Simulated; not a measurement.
# InHg: one cell under several functionals, part 2 of 2

How much do pressure and electronic structure of InHg hang on the functional? The cell is held and solved under LDA, PBEsol, r²SCAN. Some runs scale the volume too.

Several functionals; a database cell (COD). Earlier steps stand in the parts before.

## Step 6: PBEsol, LAPW

input.yaml

```yaml
crystal:
  lattice:
    - [1.7860015713, 1.031148488, 4.38933]
    - [-1.7860015713, 1.031148488, 4.38933]
    - [0.0, -2.062296976, 4.38933]
  atoms:
    - { symbol: In, position: [0.5, 0.5, 0.5] }
    - { symbol: Hg, position: [0.0, 0.0, 0.0] }
kpoints:
  mp_grid: { grid: [11, 11, 11] }
  band_path:
    path:
      - [0.0, 0.0, 0.0]
      - [0.5, 0.5, 0.5]
      - [0.7965412235, 0.2034587765, 0.5]
      - [0.5, -0.2034587765, 0.2034587765]
      - [0.5, 0.0, 0.0]
      - [0.0, 0.0, 0.0]
      - [0.3517293882, -0.3517293882, 0.0]
      - [0.6482706118, 0.0, 0.3517293882]
      - [0.5, 0.0, 0.5]
    npoints: 5
scf:
  occupations: { method: fermi_dirac, width: 0.05 }
hamiltonian:
  xc: pbesol
  pseudopotentials: { kind: all_electron, lapw: { basis_error: 0.001 } }
output:
  forces: true
  stress: true
  eigenvalues: true
```

The log of the run, cut to the lines that bear on the results:

```text
LAPW: plane waves up to 7.615 Å⁻¹, error target 1.0e-3 eV per atom; small_component_spin mean_spin; In in spheres of 1.494 Å, 21 of its electrons in bands, Dirac shells []; Hg in spheres of 1.518 Å, 34 of its electrons in bands, Dirac shells []
[...]
Pseudopotentials: kind: all_electron
Pseudopotential: In, LAPW, valence charge 21, Koelling and Harmon's equation, gaussian nucleus
Pseudopotential: Hg, LAPW, valence charge 34, Koelling and Harmon's equation, gaussian nucleus
Functional definition: PBEsol
[...]
Crystal: 2 atoms, lattice volume = 48.501 Å³
Basis set: ecut = 220.941140799727 eV, 383 PW (Γ), FFT grids on a1−a3, a2−a3, a3, exchange–correlation at level 2
Bands: 33, of which v1, the nominal top of the filled ones, is band 28 counted from 1 (27 counted from 0)
Symmetry: 12 space group operations
Space group: R-3m (ITA 166), of the structure as read, at distance tolerance 3.6e-5 Å
k-points: 146 of 1331
[...]
SCF iter   1: F=—  HF=-693658.247006 eV  |F-HF|=—  |Δ(HF+E_count)|=         —  Δρ=1.37e-2  dr2=1.34e-1  ethr=2.42e-4  ⟨swp⟩=3.0  Hψ=30381  notcnv=0
[...]
SCF iter   8: F=-693658.058958 eV  HF=-693658.058958 eV  |F-HF|=1.75e-9  |Δ(HF+E_count)|=   7.88e-8  Δρ=3.28e-6  dr2=4.48e-9  ethr=2.37e-10  ⟨swp⟩=2.5  Hψ=13895  notcnv=0
[...]
NSCF: frozen V_eff on 41 k-points
SCF converged after 8 iterations
Free energy (F): -693658.058958 eV
[...]
E sigma→0 (E₀):  -693658.055110 eV
Entropy (-TS):   -0.007696 eV (-3.848 meV/atom)
Fermi energy:    16.092774 eV
[...]
--- Forces (eV/Å), atoms counted from 1 ---
  atom   1  In     0.00000000    -0.00000000     0.00000000
  atom   2  Hg     0.00000000    -0.00000000     0.00000000
[...]
--- Stress (GPa, compression-positive) ---
        0.615658      -0.000000       0.000000
       -0.000000       0.615658       0.000000
        0.000000       0.000000       0.356270
  P = ⅓ Tr σ = 0.5292 GPa (5.292 kbar)
--- Band table (eV; the first three rows and the last of 146) ---
[...]
```

It took 42 s on 1 thread, shared host.

Read from it: pressure 0.53 GPa; no gap.

## Step 7: PBEsol, PAW

input.yaml: that of step 6 with these lines changed.

```diff
@@ -26,3 +26,3 @@
   xc: pbesol
-  pseudopotentials: { kind: all_electron, lapw: { basis_error: 0.001 } }
+  pseudopotentials: { kind: paw }
 output:
@@ -31 +31,2 @@
   eigenvalues: true
+  efg: { contact_densities: true }
```

The log of the run, cut to the lines that bear on the results:

```text
In, Hg: output.efg is read without spin–orbit coupling, which moves field gradients at and beside such atoms by some per cent and up to a factor of two; PAW files take it under magnetization.noncollinear and magnetization.spin_orbit
[...]
Pseudopotentials: kind: paw
Pseudopotential: In, paw, valence charge 13, recommended cutoff 420 eV (normal)
Pseudopotential: Hg, paw, valence charge 20, recommended cutoff 420 eV (normal)
Functional definition: PBEsol
[...]
Crystal: 2 atoms, lattice volume = 48.501 Å³
Basis set: ecut = 420 eV, 915 PW (Γ), exchange–correlation on 72×72×72 points (8 copies of the dense FFT grid, shifted against one another)
Bands: 21, of which v1, the nominal top of the filled ones, is band 17 counted from 1 (16 counted from 0)
Symmetry: 12 space group operations
Space group: R-3m (ITA 166), of the structure as read, at distance tolerance 3.6e-5 Å
k-points: 146 of 1331
[...]
Free energy (F): -19193.489714 eV
[...]
E sigma→0 (E₀):  -19193.485865 eV
Entropy (-TS):   -0.007698 eV (-3.849 meV/atom)
Fermi energy:    12.792471 eV
[...]
--- Forces (eV/Å), atoms counted from 1 ---
  atom   1  In     0.00000000     0.00000000     0.00000000
  atom   2  Hg    -0.00000000     0.00000000    -0.00000000
[...]
--- Stress (GPa, compression-positive) ---
        0.607944      -0.000000       0.000000
       -0.000000       0.607944       0.000000
        0.000000       0.000000       0.341991
  P = ⅓ Tr σ = 0.5193 GPa (5.193 kbar)
--- PAW observables at the nuclei: V_zz in 10²¹ V/m², potentials from the cell's mean, atoms counted from 1 ---
  atom   1  In V_zz =    -6.289939   η = 0.0000   by run symmetry: allowed
            electrostatic potential = -7942.781255 V   contact ρ = 1131413.999258 e/Å³
  atom   2  Hg V_zz =   -16.025524   η = 0.0000   by run symmetry: allowed
            electrostatic potential = -16793.564062 V   contact ρ = 14111895.217847 e/Å³
--- Band table (eV; the first three rows and the last of 146) ---
[... band rows left out ...]
[...]
```

Run time: 10 s. Hardware: 1 thread, shared host.

Read from it: pressure 0.52 GPa; no gap; Vzz In1 -6.29 (η = 0.00), Hg2 -16.03 (η = 0.00) (10²¹ V/m²).

## Step 8: r²SCAN, LAPW

input.yaml: that of step 7 with these lines changed.

```diff
@@ -25,4 +25,4 @@
 hamiltonian:
-  xc: pbesol
-  pseudopotentials: { kind: paw }
+  xc: r2scan
+  pseudopotentials: { kind: all_electron, lapw: { basis_error: 0.001 } }
 output:
@@ -31,2 +31 @@
   eigenvalues: true
-  efg: { contact_densities: true }
```

The log of the run, cut to the lines that bear on the results:

```text
LAPW: plane waves up to 7.613 Å⁻¹, error target 1.0e-3 eV per atom; small_component_spin mean_spin; In in spheres of 1.494 Å, 21 of its electrons in bands, Dirac shells []; Hg in spheres of 1.518 Å, 34 of its electrons in bands, Dirac shells []
[...]
Pseudopotentials: kind: all_electron
Pseudopotential: In, LAPW, valence charge 21, Koelling and Harmon's equation, gaussian nucleus
Pseudopotential: Hg, LAPW, valence charge 34, Koelling and Harmon's equation, gaussian nucleus
Functional definition: r2SCAN
[...]
Crystal: 2 atoms, lattice volume = 48.501 Å³
Basis set: ecut = 220.83887032605764 eV, 383 PW (Γ), FFT grids on a1−a3, a2−a3, a3, exchange–correlation at level 3
Bands: 33, of which v1, the nominal top of the filled ones, is band 28 counted from 1 (27 counted from 0)
Symmetry: 12 space group operations
[...]
the basis was enlarged: its passes take 256.0 KiB over the memory plan, 1 of 1 planned eigensolver slots
[...]
SCF iter   8: F=-693961.011465 eV  HF=-693961.011465 eV  |F-HF|=3.82e-8  |Δ(HF+E_count)|=   1.52e-6  Δρ=5.87e-6  dr2=1.66e-8  dr2_τ=4.84e-8  ethr=7.24e-10  ⟨swp⟩=3.0  Hψ=15492  notcnv=0
[...]
NSCF: frozen V_eff on 41 k-points
SCF converged after 8 iterations
Free energy (F): -693961.011465 eV
[...]
E sigma→0 (E₀):  -693961.007928 eV
Entropy (-TS):   -0.007075 eV (-3.538 meV/atom)
Fermi energy:    16.257958 eV
[...]
--- Forces (eV/Å), atoms counted from 1 ---
  atom   1  In     0.00000000     0.00000000    -0.00000000
  atom   2  Hg     0.00000000     0.00000000     0.00000000
[...]
--- Stress (GPa, compression-positive) ---
        2.594178      -0.000000       0.000000
       -0.000000       2.594178       0.000000
        0.000000       0.000000       1.590520
  P = ⅓ Tr σ = 2.2596 GPa (22.596 kbar)
--- Band table (eV; the first three rows and the last of 146) ---
[...]
```

It took 48 s on 1 thread, shared host.

Read from it: pressure 2.26 GPa; no gap.

## Step 9: r²SCAN, PAW

input.yaml: that of step 8 with these lines changed.

```diff
@@ -26,3 +26,3 @@
   xc: r2scan
-  pseudopotentials: { kind: all_electron, lapw: { basis_error: 0.001 } }
+  pseudopotentials: { kind: paw }
 output:
@@ -31 +31,2 @@
   eigenvalues: true
+  efg: { contact_densities: true }
```

The log of the run, cut to the lines that bear on the results:

```text
In, Hg: output.efg is read without spin–orbit coupling, which moves field gradients at and beside such atoms by some per cent and up to a factor of two; PAW files take it under magnetization.noncollinear and magnetization.spin_orbit
[...]
Pseudopotentials: kind: paw
Pseudopotential: In, paw, valence charge 13, recommended cutoff 500 eV (meta_gga)
Pseudopotential: Hg, paw, valence charge 20, recommended cutoff 500 eV (meta_gga)
Functional definition: r2SCAN
[...]
Crystal: 2 atoms, lattice volume = 48.501 Å³
Basis set: ecut = 500 eV, 1241 PW (Γ), exchange–correlation on 144×144×144 points (64 copies of the dense FFT grid, shifted against one another)
Bands: 21, of which v1, the nominal top of the filled ones, is band 17 counted from 1 (16 counted from 0)
Symmetry: 12 space group operations
Space group: R-3m (ITA 166), of the structure as read, at distance tolerance 3.6e-5 Å
[...]
Free energy (F): -19439.657856 eV
[...]
E sigma→0 (E₀):  -19439.654314 eV
Entropy (-TS):   -0.007082 eV (-3.541 meV/atom)
Fermi energy:    12.956164 eV
[...]
--- Forces (eV/Å), atoms counted from 1 ---
  atom   1  In    -0.00000000     0.00000000     0.00000000
  atom   2  Hg    -0.00000000     0.00000000     0.00000000
[...]
--- Stress (GPa, compression-positive) ---
        2.583247      -0.000000       0.000000
       -0.000000       2.583247       0.000000
        0.000000       0.000000       1.579732
  P = ⅓ Tr σ = 2.2487 GPa (22.487 kbar)
--- PAW observables at the nuclei: V_zz in 10²¹ V/m², potentials from the cell's mean, atoms counted from 1 ---
  atom   1  In V_zz =    -6.700468   η = 0.0000   by run symmetry: allowed
            electrostatic potential = -7943.463867 V   contact ρ = 1132334.824140 e/Å³
  atom   2  Hg V_zz =   -21.561646   η = 0.0000   by run symmetry: allowed
            electrostatic potential = -16793.672305 V   contact ρ = 14123485.013735 e/Å³
--- Band table (eV; the first three rows and the last of 146) ---
[... band rows left out ...]
[...]
```

Run time: 22 s. Hardware: 1 thread, shared host.

Result: pressure 2.25 GPa; no gap; Vzz In1 -6.70 (η = 0.00), Hg2 -21.56 (η = 0.00) (10²¹ V/m²).

## Step 10: Comparison

```
                     run  pressure (GPa)  Vzz In1 (10²¹ V/m²)  Vzz Hg2 (10²¹ V/m²)  SCF cycles, all passes
               LDA, LAPW           -1.54                    –                    –                       7
                LDA, PAW           -1.56                -6.27               -15.28                       7
LDA, LAPW, volume × 1.04           -3.00                    –                    –                       7
 LDA, PAW, volume × 1.04           -3.01                -5.58               -13.67                       7
            PBEsol, LAPW            0.53                    –                    –                       8
             PBEsol, PAW            0.52                -6.29               -16.03                       7
            r²SCAN, LAPW            2.26                    –                    –                       8
             r²SCAN, PAW            2.25                -6.70               -21.56                       7
```

## Step 11: Summary of results

This closing draws on all 2 parts.

| quantity | value |
| --- | --- |
| pressure, LDA (LAPW) | -1.54 GPa |
| pressure, PBEsol (LAPW) | 0.53 GPa |
| pressure, r²SCAN (LAPW) | 2.26 GPa |
| pressure, LDA, LAPW, volume × 1.04 | -3.00 GPa |

**Reading.** At the same cell the pressure rises in the order LDA (-1.5 GPa) < PBEsol (0.5 GPa) < r²SCAN (2.3 GPa) (LAPW): the lower it is, the smaller the cell that the functional wants. Over the pairs set side by side here (LDA, LDA, PBEsol, r²SCAN), PAW stays within 0.01 GPa of LAPW. Spin-orbit coupling is left out, though the cell holds Hg; in elements this heavy it can shift bands and gaps by tenths of an eV.
